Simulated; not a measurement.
# Bi2Te2Se (R-3m): a series of runs, part 2 of 2

The steps go on from the part before.

### 5 Single point, PBE

File input.yaml:

```yaml
crystal:
  lattice:
    - [2.1609687617, 1.2476358963, 10.5855712543]
    - [-2.1609687617, 1.2476358963, 10.5855712543]
    - [0.0, -2.4952717926, 10.5855712543]
  atoms:
    - { symbol: Bi, position: [0.39172124, 0.39172124, 0.39172124] }
    - { symbol: Bi, position: [0.60827876, 0.60827876, 0.60827876] }
    - { symbol: Te, position: [0.78040487, 0.78040487, 0.78040487] }
    - { symbol: Te, position: [0.21959513, 0.21959513, 0.21959513] }
    - { symbol: Se, position: [0.0, 0.0, 0.0] }
kpoints:
  mp_grid: { grid: [7, 7, 7] }
scf:
  occupations: { method: fermi_dirac, width: 0.05 }
hamiltonian:
  xc: pbe
  pseudopotentials: { kind: all_electron, datasets: crystal }
output:
  forces: true
  stress: true
  eigenvalues: true
  elf: true
  volumetric_format: npy
```

Potentials or basis: all-electron PAW datasets made for the crystal.

On the command line:

```bash
$ dft run input.yaml --threads 4 --pin off --max-ram 12288MiB --backend cpu --events-out ev --progress --plain --runs-dir out
```

Standard output:

```text
Warning: RAYON_NUM_THREADS=4 ignored (pool sized by the plan → 4); use --threads N
basis.fft_grid_basis auto: the FFT boxes are laid along the combinations [[1, 0, -1], [0, 1, -1], [0, 0, 1]] of the cell's own vectors, 4.322, 4.322 and 10.876 Å long. The dense box has 24×24×60 points. Along the cell's own vectors, as sized, it would have 60×60×60, 6.25 times as many. Of the 12 symmetry operations that the crystal satisfies within crystal.symmetry.tolerance (time reversal apart; of a slab, those that keep its plane) the dense box along the cell's own vectors carries 12, and the one as laid loses 8 of those. basis.fft_grid_basis: typed keeps the cell's own vectors: state it where this run's energies or levels are differenced outside the engine with another run's, or held beside a run that keeps those vectors.
hamiltonian.pseudopotentials.datasets: crystal makes datasets for this crystal and solves the spheres of its atoms anew in each pass: cutoff 240.0 eV, the density's 960.0 eV; for an error of 0.50 meV an atom under PBE, 2.5 meV for the cell; an energy difference from a run of another recipe may be off by several times the error for the cell, under r2SCAN by more, where some 0.1 meV an atom stays at smaller errors; Se in spheres of 1.376 Å, 6 of its electrons in bands; Te in spheres of 1.376 Å, 6 of its electrons in bands, 10 on its site; Bi in spheres of 1.376 Å, 15 of its electrons in bands; only band paths and densities of states list, in semicore columns, the levels of the semicore shells that are solved separately: 4d of Te
Engine: dft, aarch64-unknown-linux-gnu
Pseudopotentials: kind: all_electron
Pseudopotential: Bi, paw, valence charge 15, recommended cutoff 240 eV (normal), crystal/all_electron/pbe/scalar/gaussian/Bi, Koelling and Harmon's equation, gaussian nucleus
Pseudopotential: Te, paw, valence charge 16, recommended cutoff 240 eV (normal), crystal/all_electron/pbe/scalar/gaussian/Te, Koelling and Harmon's equation, gaussian nucleus
[... 67 lines left out ...]
  atom   2  Bi     0.00000000    -0.00000000     0.05063289
  atom   3  Te     0.00000000     0.00000000     0.14093164
  atom   4  Te     0.00000000    -0.00000000    -0.14093164
  atom   5  Se     0.00000000     0.00000000    -0.00000000
  max |Σ_I F_I| component: 2.78e-17 eV/Å
--- Stress (GPa, compression-positive) ---
        0.918014       0.000000       0.000000
        0.000000       0.918014       0.000000
        0.000000       0.000000       0.844591
  P = ⅓ Tr σ = 0.8935 GPa (8.935 kbar)
  It holds what live shells' own plane waves past their cutoff add
--- Band table (eV; the first three rows and the last of 44) ---
  k-point 0: bands = ["-12.5031", "-12.5031", "-12.5009", "-12.5009", "-12.4932", "-12.4915", "-12.4895", "-12.4895", "-12.4856", "-12.4856", "-3.1540", "-1.9856", "-1.1415", "1.7163", "2.1568", "8.5468", "8.6369", "8.6369", "8.6687", "9.3411", "9.3411", "9.7371", "9.7371", "10.3523", "10.8268", "11.7506"]
  k-point 1: bands = ["-12.5048", "-12.5021", "-12.5003", "-12.4981", "-12.4922", "-12.4914", "-12.4899", "-12.4892", "-12.4869", "-12.4854", "-2.9949", "-1.8196", "-1.0447", "1.6156", "1.9550", "7.6110", "7.8958", "8.2498", "8.4007", "9.1823", "9.3697", "9.6074", "9.6343", "9.8426", "11.7138", "12.2078"]
  k-point 2: bands = ["-12.5098", "-12.5058", "-12.4955", "-12.4955", "-12.4931", "-12.4913", "-12.4886", "-12.4865", "-12.4847", "-12.4842", "-2.5543", "-1.3607", "-0.8138", "1.1512", "1.4886", "6.4104", "7.3278", "7.5166", "7.6971", "8.6001", "8.6408", "9.4156", "9.5966", "9.9229", "11.5374", "12.4673"]
  k-point 43: bands = ["-12.5048", "-12.5021", "-12.5003", "-12.4981", "-12.4922", "-12.4914", "-12.4899", "-12.4892", "-12.4868", "-12.4854", "-2.9829", "-1.9011", "-0.9214", "1.3467", "2.1787", "7.5558", "8.1517", "8.2663", "8.4141", "8.7574", "9.0712", "9.7412", "9.7886", "10.2010", "11.4424", "12.0611"]
```

Run time: 13 s. Hardware: 4 threads of Arm Neoverse N1, shared host; peak memory 1 GiB.

What came out:

| Property | Result |
| --- | --- |
| Free energy | -1607307.8752 eV |
| Pressure | 0.9 GPa |
| Largest force | 0.141 eV/Å |
| Band gap on the k mesh | 0.47 eV, direct |

Forces in eV/Å, atoms in the order of the input:
```
Bi   0.000  0.000 -0.051
Bi   0.000  0.000  0.051
Te   0.000  0.000  0.141
Te   0.000  0.000 -0.141
Se   0.000  0.000  0.000
```

Levels at points of the mesh, in eV from the valence-band top:
| k point | band 22 | band 23 | band 24 | band 25 | band 26 |
| --- | --- | --- | --- | --- | --- |
| (0.00, 0.00, 0.00) | -0.62 | -0.62 | 0.00 | 0.47 | 1.40 |

Caveat: spin-orbit coupling is left out, which as a rule narrows the gap of such compounds by several tenths of an eV; an odd mesh through Γ misses points on the zone boundary, where band edges often lie.

### 6 Summary

| potentials or basis | cell | cutoff (eV) | basis error allowed | gap on the mesh (eV) | pressure (GPa) | largest force (eV/Å) |
| --- | --- | --- | --- | --- | --- | --- |
| all-electron LAPW, scalar-relativistic | strain_shear_xy = 0 | 190 | 0.002 eV/atom | 0.47 | 0.9 | 0.14 |
| all-electron LAPW, scalar-relativistic | as given | 190 | 0.002 eV/atom | 0.47 | 0.9 | 0.14 |
| all-electron LAPW, non-relativistic | as given | 189 | 0.002 eV/atom | 0.02 | 2.7 | 0.53 |
| all-electron PAW datasets made for the crystal | as given | 240 | - | 0.47 | 0.9 | 0.14 |

Alike in all rows: task single point; level PBE; no spin polarisation; k mesh 7 × 7 × 7; smearing fermi-dirac 0.05 eV.

Caveats: spin-orbit coupling is left out, which as a rule narrows the gap of such compounds by several tenths of an eV; an odd mesh through Γ misses points on the zone boundary, where band edges often lie; relativity is left out, which matters for the heavier elements (some runs).

Compare energies only between runs with the same functional and basis.
